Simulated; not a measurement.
# LuAs (Fm-3m): notebook

Aim: see how the results for LuAs move with the level of theory and the settings. Levels: PBE, PBE+D3(BJ), PBE+D4. Tasks: single point, relaxation of cell and atoms.

All numbers are computed with an electronic-structure code; they aren't measurements. Logs are shortened: lines on timing, memory, paths and dates and some standing lists are left out, and cuts for length are marked.

## (1) The crystal as given

It takes space group Fm-3m (No. 225, cubic). The conventional cell has a = 5.676 Å, b = 5.676 Å, c = 5.676 Å, α = 90.00°, β = 90.00°, γ = 90.00°. Around Lu (site symmetry m-3m) lie 6 As at 2.84 Å. Around As (site symmetry m-3m) lie 6 Lu at 2.84 Å.

The cell is a database's computed one.

## (2) Single point, PBE

Contents of input.yaml:

```yaml
crystal:
  lattice:
    - [0.0, 2.838190747, 2.838190747]
    - [2.838190747, 0.0, 2.838190747]
    - [2.838190747, 2.838190747, 0.0]
  atoms:
    - { symbol: Lu, position: [0.5, 0.5, 0.5] }
    - { symbol: As, position: [0.0, 0.0, 0.0] }
hamiltonian:
  xc: pbe
  pseudopotentials: { kind: paw }
kpoints:
  mp_grid: { grid: [8, 8, 8] }
scf:
  occupations: { method: gaussian, width: 0.028 }
output:
  forces: true
  stress: true
  eigenvalues: true
```

Potentials or basis: built-in PAW.

On the command line:

```console
$ dft run input.yaml --threads 2 --pin off --max-ram 5632MiB --backend cpu --events-out ev --progress --plain --runs-dir out
```

What it wrote:

```text
Warning: RAYON_NUM_THREADS=2 ignored (pool sized by the plan → 2); use --threads N
Engine: dft, aarch64-unknown-linux-gnu
Pseudopotentials: kind: paw
Pseudopotential: Lu, paw, valence charge 25, recommended cutoff 420 eV (normal), Lu.paw
Pseudopotential: As, paw, valence charge 15, recommended cutoff 420 eV (normal), As.paw
Functional definition: PBE
  parameter kappa = 0.804
  parameter beta = 0.06672455060314922
  exchange = pbe_x(kappa = kappa, mu = beta*pi^2/3)
  correlation = pbe_c(beta = beta)
Crystal: 2 atoms, lattice volume = 45.725 Å³
Basis set: ecut = 420 eV, 893 PW (Γ), exchange–correlation on 54×54×54 points (8 copies of the dense FFT grid, shifted against one another)
Bands: 24, of which v1, the nominal top of the filled ones, is band 20 counted from 1 (19 counted from 0)
Symmetry: 48 space group operations
Space group: Fm-3m (ITA 225), of the structure as read, at distance tolerance 3.6e-5 Å
k-points: 29 of 512
Non-local potential: Lu, projectors of the file, l = 0: 3, l = 1: 2, l = 2: 2, l = 3: 3
Non-local potential: As, projectors of the file, l = 0: 2, l = 1: 2, l = 2: 3, l = 3: 1
PAW form: soft (Blöchl's): semilocal exchange-correlation on the pseudo side does not see the compensation charge
PAW one-centre angular grid: Lu, 590 points (default); XC on 64 Gauss nodes
PAW one-centre angular grid: As, 590 points (default); XC on 64 Gauss nodes
Initial density: superposition of atomic densities (neutral atoms: chi_scale 0, normalization atom), corrected by the library's trained network
Initial wavefunctions: pseudopotential atomic-orbital guess
Functional: x = pbe(κ = 0.804, μ = 0.2195149727645171), c = pbe(β = 0.06672455060314922)
SCF iter   1: F=—  HF=-19591.432470 eV  |F-HF|=—  |Δ(HF+E_count)|=         —  Δρ=8.27e-4  dr2=4.56e-4  ethr=1.77e-3  ⟨swp⟩=5.0  Hψ=3359  notcnv=0
preconditioner: auto → Kerker (q_TF=auto, 2.668 Å⁻¹)  [metal: Δε(μ)=0.000 eV  Ē_g=12.963 eV  σ=0.028 eV  W_gap=0.00  n_scr=14 (ndim 8)  ℏωp=29.1 eV  f_vac=0.000  D(μ)=0.94/eV (n_scr^D=8)]
SCF iter   2: F=—  HF=-19591.430638 eV  |F-HF|=—  |Δ(HF+E_count)|=   1.83e-3  Δρ=4.90e-4  dr2=1.34e-4  ethr=1.14e-6  ⟨swp⟩=3.1  Hψ=2145  notcnv=0  defer=1
SCF iter   3: F=—  HF=-19591.430647 eV  |F-HF|=—  |Δ(HF+E_count)|=   8.92e-6  Δρ=3.04e-4  dr2=5.71e-5  ethr=3.34e-7  ⟨swp⟩=2.0  Hψ=1237  notcnv=0  defer=1
SCF iter   4: F=—  HF=-19591.430634 eV  |F-HF|=—  |Δ(HF+E_count)|=   1.26e-5  Δρ=1.09e-4  dr2=3.31e-6  ethr=1.43e-7  ⟨swp⟩=2.1  Hψ=1309  notcnv=0  defer=1
SCF iter   5: F=—  HF=-19591.430633 eV  |F-HF|=—  |Δ(HF+E_count)|=   8.65e-7  Δρ=6.35e-5  dr2=8.85e-7  ethr=8.27e-9  ⟨swp⟩=2.1  Hψ=1282  notcnv=0  defer=1
SCF iter   6: F=—  HF=-19591.430634 eV  |F-HF|=—  |Δ(HF+E_count)|=   8.65e-7  Δρ=2.00e-5  dr2=1.17e-7  ethr=2.21e-9  ⟨swp⟩=3.0  Hψ=1367  notcnv=0  defer=1
SCF iter   7: F=-19591.430634 eV  HF=-19591.430634 eV  |F-HF|=1.73e-8  |Δ(HF+E_count)|=   7.91e-8  Δρ=5.99e-6  dr2=1.94e-8  ethr=2.50e-10  ⟨swp⟩=8.1  Hψ=4051  notcnv=0
SCF 1 converged in 7 iterations: F = -19591.430634 eV  dr2 = 1.94e-8
SCF converged after 7 iterations
Free energy (F): -19591.430634 eV
Harris-Foulkes:  -19591.430634 eV  (|F-HF|=1.73e-8)
Internal energy: -19591.430264 eV  (E = F + TS)
E sigma→0 (E₀):  -19591.430449 eV
Entropy (-TS):   -0.000370 eV (-0.185 meV/atom)
Fermi energy:    13.409012 eV
--- Per-component energies (eV) ---
  E_band       = -180.317234
  E_kinetic    = 523.790459
  E_local      = -8209.805479  (includes V_loc(G=0)·N_el)
  E_nonlocal   = -95.308753
  E_hartree    = 3677.691356
  E_xc         = -299.207281
  E_vxc        = -340.009373  (∫ρ·V_xc dr)
  E_paw        = -9208.887190  (= ΣΔE_a)
  E_vpaw       = 585.639789  (= ΣTr[D̂ρ^β])
  E_aug_tail   = 0.000036  (compensation charges beyond the density's cutoff)
  E_ewald      = -5979.703412
  E_smearing   = -0.000370  (= −TS)
  E_closure    = -0.000000  (closes the sum)
  Σ components = -19591.430634   (vs F -19591.430634, Δ=0.00e0)
--- Forces (eV/Å), atoms counted from 1 ---
  atom   1  Lu     0.00000000    -0.00000000    -0.00000000
  atom   2  As     0.00000000    -0.00000000    -0.00000000
  max |Σ_I F_I| component: 1.62e-28 eV/Å
--- Stress (GPa, compression-positive) ---
        0.856800       0.000000       0.000000
       -0.000000       0.856800      -0.000000
       -0.000000       0.000000       0.856800
  P = ⅓ Tr σ = 0.8568 GPa (8.568 kbar)
--- Band table (eV; the first three rows and the last of 29) ---
  k-point 0: bands = ["-42.5532", "-21.0369", "-21.0369", "-21.0208", "-21.0208", "-21.0208", "-13.2052", "-13.2052", "-13.2052", "1.9246", "8.6282", "8.6282", "8.6282", "8.6641", "8.7093", "8.7093", "8.7093", "14.1352", "14.1352", "14.1352", "15.0391", "15.0391", "15.0391", "15.9313"]
  k-point 1: bands = ["-42.5527", "-21.0372", "-21.0372", "-21.0208", "-21.0207", "-21.0207", "-13.2256", "-13.2062", "-13.2062", "2.1176", "8.6226", "8.6361", "8.6361", "8.6671", "8.7045", "8.7045", "8.7095", "12.5992", "13.2839", "13.2839", "15.3793", "15.3793", "15.4062", "16.9910"]
  k-point 2: bands = ["-42.5514", "-21.0379", "-21.0379", "-21.0207", "-21.0203", "-21.0203", "-13.2742", "-13.2088", "-13.2088", "2.6412", "8.6074", "8.6575", "8.6575", "8.6743", "8.6937", "8.6937", "8.7100", "10.6775", "12.2809", "12.2809", "15.6755", "16.0858", "16.0858", "18.8411"]
  k-point 28: bands = ["-42.5485", "-21.0378", "-21.0362", "-21.0202", "-21.0202", "-21.0189", "-13.2849", "-13.2849", "-13.2509", "3.5072", "8.6480", "8.6711", "8.6711", "8.6900", "8.6900", "8.6959", "8.7105", "10.7302", "10.7302", "10.7973", "16.5584", "16.5584", "16.8642", "18.6145"]
```

Run time: 1.2 s. Hardware: 2 threads of Arm Neoverse V1, shared host; peak memory 0.33 GiB.

What came out:

```yaml
Free_energy: -19591.4306 eV
Pressure: 0.9 GPa
Band_gap_on_the_k_mesh: none (metal or under the smearing width)
```

## (3) Relaxation of cell and atoms, PBE+D3(BJ)

Edit input.yaml of step 2 so:

```diff
@@ -11,2 +11,3 @@
   pseudopotentials: { kind: paw }
+  dispersion: d3bj
 kpoints:
@@ -14,3 +15,3 @@
 scf:
-  occupations: { method: gaussian, width: 0.028 }
+  occupations: { method: fermi_dirac, width: 0.05 }
 output:
@@ -18,2 +19,9 @@
   stress: true
-  eigenvalues: true
+  write_density: true
+  write_potential: true
+  elf: true
+  volumetric_format: npy
+relax:
+  f_tol: 0.01
+  max_steps: 40
+  cell: { stress_tol: 0.05 }
```

Potentials or basis: built-in PAW.

On the command line:

```console
$ dft run input.yaml --threads 2 --pin off --max-ram 5632MiB --backend cpu --events-out ev --progress --plain --runs-dir out
```

Run time: 6.2 s. Hardware: 2 threads of Arm Neoverse V1, shared host; peak memory 0.35 GiB.

It converged, with:

* Free energy: -19592.2912 eV
* Relaxed volume: 22.25 Å³/atom
* Relaxed cell: a = 3.978 Å, b = 3.978 Å, c = 3.978 Å, α = 60.00°, β = 60.00°, γ = 60.00°
* Space group after relaxing (to 0.05 Å): Fm-3m (No. 225)
* Energy gained by relaxing: 4.3 meV/atom
* Ionic steps: 4
* Pressure after relaxing: 0.0 GPa
* Band gap on the k mesh: none (metal or under the smearing width)

The path:
```tsv
step	energy change (eV)	largest force (eV/Å)	volume (Å³)
1	0.0000	0.0000	45.73
2	-0.0089	0.0000	44.55
3	-0.0090	0.0000	44.50
4	-0.0087	0.0000	44.50
```

Final structure:
```
CELL_PARAMETERS angstrom
0.00000 2.81256 2.81256
2.81256 0.00000 2.81256
2.81256 2.81256 0.00000
ATOMIC_POSITIONS crystal
Lu 0.50000 0.50000 0.50000
As 0.00000 0.00000 0.00000
```

Levels at points of the mesh, in eV from the Fermi level:
```
             k point  band 18  band 19  band 20  band 21  band 22  band 23
  (0.00, 0.00, 0.00)     0.75     0.75     0.75     1.59     1.59     1.59
 (0.00, 0.00, -0.50)    -4.63    -2.09    -2.09     3.90     4.36     4.36
(0.00, -0.50, -0.50)    -3.26    -0.78    -0.78    -0.51     3.11     3.74
```

Caveat: the plane-wave basis is chosen anew once the cell has moved, so the energies of steps on either side of that aren't comparable; pairwise dispersion overbinds metals, which lowers pressure and volume.

## (4) Relaxation of cell and atoms, PBE+D4

Edit input.yaml of step 3 so:

```diff
@@ -11,3 +11,3 @@
   pseudopotentials: { kind: paw }
-  dispersion: d3bj
+  dispersion: d4
 kpoints:
@@ -19,6 +19,2 @@
   stress: true
-  write_density: true
-  write_potential: true
-  elf: true
-  volumetric_format: npy
 relax:
```

On the command line:

```console
$ dft run input.yaml --threads 2 --pin off --max-ram 5632MiB --backend cpu --events-out ev --progress --plain --runs-dir out
```

It took 4.8 s on 2 threads of Arm Neoverse V1, shared host; peak memory 0.35 GiB.

The run converged. Its results:

| Quantity | Value |
| --- | --- |
| Free energy | -19592.0965 eV |
| Relaxed volume | 22.47 Å³/atom |
| Relaxed cell | a = 3.991 Å, b = 3.991 Å, c = 3.991 Å, α = 60.00°, β = 60.00°, γ = 60.00° |
| Space group after relaxing (to 0.05 Å) | Fm-3m (No. 225) |
| Energy gained by relaxing | 1.9 meV/atom |
| Ionic steps | 3 |
| Pressure after relaxing | 0.0 GPa |

The path:
```csv
step,energy change (eV),largest force (eV/Å),volume (Å³)
1,0.0000,0.0000,45.73
2,-0.0040,0.0000,44.94
3,-0.0038,0.0000,44.94
```

Final structure:
```
CELL_PARAMETERS angstrom
0.00000 2.82181 2.82181
2.82181 0.00000 2.82181
2.82181 2.82181 0.00000
ATOMIC_POSITIONS crystal
Lu 0.50000 0.50000 0.50000
As 0.00000 0.00000 0.00000
```

Caveat: the plane-wave basis is chosen anew once the cell has moved, so the energies of steps on either side of that aren't comparable. Spin-orbit coupling is left out, which matters for the levels of Lu.

## (5) Summary

```csv
task,level,cell,smearing,gap on the mesh (eV),pressure (GPa),relaxed volume (Å³/atom)
single point,PBE,as given,gaussian 0.028 eV,none,0.9,-
relaxation of cell and atoms,PBE+D3(BJ),relaxed,fermi-dirac 0.05 eV,none,0.0,22.25
relaxation of cell and atoms,PBE+D4,relaxed,fermi-dirac 0.05 eV,-,0.0,22.47
```

Alike in all rows: potentials or basis built-in PAW; no spin polarisation; k mesh 8 × 8 × 8; cutoff (eV) 420.

Caveats: the plane-wave basis is chosen anew once the cell has moved, so the energies of steps on either side of that aren't comparable (some runs); pairwise dispersion overbinds metals, which lowers pressure and volume (some runs).

Total energies depend on the potentials used, so only differences within one code and one set of settings carry meaning.
